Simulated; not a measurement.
# Na2SO4: gradients before and after relaxing the atoms

Start: an entry of the Crystallography Open Database (COD), taken as it stands.

Space group Fddd:1 (No. 70); a = 5.8500, b = 9.7500, c = 12.2900 Å.

```
site  Wyckoff  site symmetry       x       y       z
  Na      16f            .2.  0.5000  0.6890  0.5000
   S       8a            222  0.0000  0.0000  0.0000
   O      32h              1  0.8530  0.9110  0.9310
```

One atom of each set is listed; the run and its k-mesh use a cell of 14 atoms with edges of 7.84, 6.81, 5.69 Å.

All values are calculated (DFT, PBE, plane waves and PAW, scalar-relativistic, 420 eV cutoff, Γ-centred 5×5×5 k-points, Fermi–Dirac smearing 0.02 eV), not measured.

The largest force at the start is 0.50 eV/Å. Relaxing the ions at fixed cell moves them by 0.047 Å at most (atom 4, Na) and 0.028 Å rms.

| site | moved (Å) | first shell before | first shell after | V_zz before (10²¹ V/m²) | η before |
| --- | --- | --- | --- | --- | --- |
| Na | 0.047 | 6 O at 2.32–2.48 Å | 6 O at 2.32–2.51 Å | -1.16 | 0.32 |
| S | 0.000 | 4 O at 1.49 Å | 4 O at 1.50 Å | -0.27 | 0.63 |
| O | 0.017 | 1 S at 1.49 Å | 1 S at 1.50 Å | 13.20 | 0.09 |

Problem. What are V_zz and η after the relaxation?

Solution. 

| site | V_zz after | η after | change of V_zz |
| --- | --- | --- | --- |
| Na | -1.14 | 0.61 | +0.02 |
| S | 0.30 | 0.63 | – |
| O | 13.58 | 0.10 | +0.38 |

The largest change of V_zz along a kept axis is on O, from 13.20 to 13.58. In per cent, |V_zz| changes by -2 on Na, +3 on O (all sites that start above 0.5). Where |V_zz| stays above 0.1 and the axes keep their order, η moves most on Na, from 0.32 to 0.61. On S the largest principal value lies along another axis in the second run, so the two V_zz can't be compared directly.

Before: At this cell the principal stresses reach 5 GPa in size with PBE, which can matter for small gradients.

Cost: of two timed runs behind this (inputs of 14 atoms), the shorter took 18 s of wall time and the longer 44 s, on one thread of Arm Neoverse V2. Launch command: `dft run input.yaml --threads 1 --pin off --max-ram 2560MiB --backend cpu --events-out ev --progress --plain --runs-dir out`. The hosts were shared, and the program was a development build.
